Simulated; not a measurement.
A generator proposed this cell of GePd2.

```
Ge Pd
1.0
     0.00000    3.11607    3.11607
     3.11607    0.00000    3.11607
     3.11607    3.11607    0.00000
Ge Pd
1 2
Direct
  0.50000 0.50000 0.50000
  0.25000 0.25000 0.25000
  0.75000 0.75000 0.75000
```

Computed with an electronic-structure code, DFT PBE, scalar-relativistic, plane waves, PAW. Settings: cutoff 420 eV, Γ-centred mesh 6×6×6 on the computed 3-atom cell, Gaussian smearing of 0.10 eV; no spin polarisation.

The zero of energy is the elements' standard structures at the same level; no fitted shifts are applied.

**Question.** Estimate its pressure, forces and energy as it stands.

**Answer.** The pressure is -15.0 GPa (it wants to contract), the largest force is 0.00 eV/Å (symmetry fixes the atoms), and the energy is −0.25 eV/atom against the elements. The shortest distance is 2.70 Å.

**Question.** Is it a good guess?

**Answer.** A fair one: relaxing gains about 0.19 eV/atom (the start's value is from the coarse mesh, so the gain is rough) in 10 ionic steps and ends at −0.44 eV/atom on the finer mesh. The symmetry stays Fm-3m (No. 225). The end has the fluorite type. The volume per atom shrinks by 16.3 %, from 20.2 to 16.9 Å³. The shortest distance goes from 2.70 Å (Ge–Pd) to 2.54 Å (Ge–Pd). Conventional cell: a = 5.874 Å. Around Ge lie 8 Pd at 2.54 Å; Pd is surrounded by 4 Ge at 2.54 Å and 6 Pd at 2.94 Å.

The last run used a 14×14×14 mesh for its 3-atom cell and Gaussian smearing of 0.10 eV. The relaxation can't lower the symmetry of the start, and the grade says only how near the guess is to its own end. Symmetry constrained the relaxation, so the result can be a saddle point. Another cell of GePd2 relaxed alike, in P-62m (a Materials Project cell), lies 94 meV/atom lower, so this cell isn't the stable form at this level.

Wall time of the runs, where recorded: PBE single point (2 runs, 3 atoms), 2 to 5.2 s each; PBE cell relaxation (3 runs, 3 to 9 atoms), 9.8 s to 5.1 min each. They ran on one thread of Arm Neoverse V2. Launch command: `dft run input.yaml --threads 1 --pin off --max-ram 2560MiB --backend cpu --events-out ev --progress --plain --runs-dir out`. The times give a sense of scale, and aren't a controlled comparison. The hosts were shared, so the times are rough. The program was a development build.
